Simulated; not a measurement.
The calculation used an electronic-structure code, DFT PBEsol, scalar-relativistic, plane waves, PAW.

Cutoff 420 eV; k points 8×8×4 on the computed 6-atom cell (Γ-centred); Gaussian smearing, width 0.10 eV; no spin polarisation.

```yaml
crystal:
  lattice:
    - [4.21592, 0.25849, 0.09129]
    - [-1.88410, 3.78037, 0.09128]
    - [0.14506, 0.25124, 7.24799]
  atoms:
    - { symbol: Sc, position: [0.98918, 0.96257, 0.98521] }
    - { symbol: Sc, position: [0.96257, 0.98918, 0.48521] }
    - { symbol: Ge, position: [0.30816, 0.71548, 0.27989] }
    - { symbol: Ge, position: [0.71548, 0.30816, 0.77989] }
    - { symbol: Au, position: [0.35346, 0.67115, 0.73410] }
    - { symbol: Au, position: [0.67115, 0.35346, 0.23410] }
```

Problem. Is this geometry at equilibrium? Which atom feels the largest force?

Solution. It isn't. Atom 4 (Ge) feels (-1.07, 0.46, 0.15) eV/Å, 1.171 eV/Å in size, and symmetry-related atoms feel the same size.

Problem. Give all forces and the stress.

Solution.
| atom | Fx | Fy | Fz |
| --- | --- | --- | --- |
| Sc1 | 0.355 | 0.091 | 0.263 |
| Sc2 | -0.099 | 0.353 | 0.263 |
| Ge3 | 0.930 | -0.695 | 0.154 |
| Ge4 | -1.067 | 0.458 | 0.154 |
| Au5 | 0.158 | -0.229 | -0.417 |
| Au6 | -0.277 | 0.023 | -0.417 |
Stress (GPa, compression positive):
```
-1.63 -3.50 -1.11
-3.50 -5.67 -1.92
-1.11 -1.92 -5.06
```

Spin–orbit coupling is left out, which can shift energies with elements as heavy as these.

Cost: the PBEsol single point behind this (6 atoms in its input) took 74 s of wall time on one thread (processor not recorded). Launch command: `dft run input.yaml --threads 1 --pin off --max-ram 1331MiB --backend cpu --events-out ev --progress --plain --runs-dir out`. The program was a development build.
